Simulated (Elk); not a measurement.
**MgSe in Elk: the effect of functional**

MgSe:

```
Se Mg
1.0
     0.00000    2.96893    2.96893
     2.96893    0.00000    2.96893
     2.96893    2.96893    0.00000
Se Mg
1 1
Direct
  0.75000 0.75000 0.75000
  0.00000 0.00000 0.00000
```

The cell comes from a database or a generator and needn't be the stable form of this composition.

Alike in all runs:

- Program: Elk 11.2.3 (patched build)
- Task: band structure
- Potentials or basis: APW+lo
- rgkmax: 8
- k mesh: 8 × 8 × 8
- Occupations: fermi-dirac, width 0.05 eV
- Spin: no spin polarisation

| functional | gap on the mesh (eV) |
| --- | --- |
| LDA | 2.40 |
| PBEsol | 2.52 |
| TB-mBJ | ? |

Task: What does the run with functional TB-mBJ give?

Result: gap on the mesh 4.11 eV.

Caveats: this is a model potential without an energy functional, so only levels have meaning (some runs).

Wall times with 2 atoms in the input: LDA band structure, 33 s; PBEsol band structure, 33 s; TB-mBJ band structure, 2 min. They ran on 2 threads of Arm Neoverse V1. Each time covers all that its run computed. The hosts were shared with other jobs.
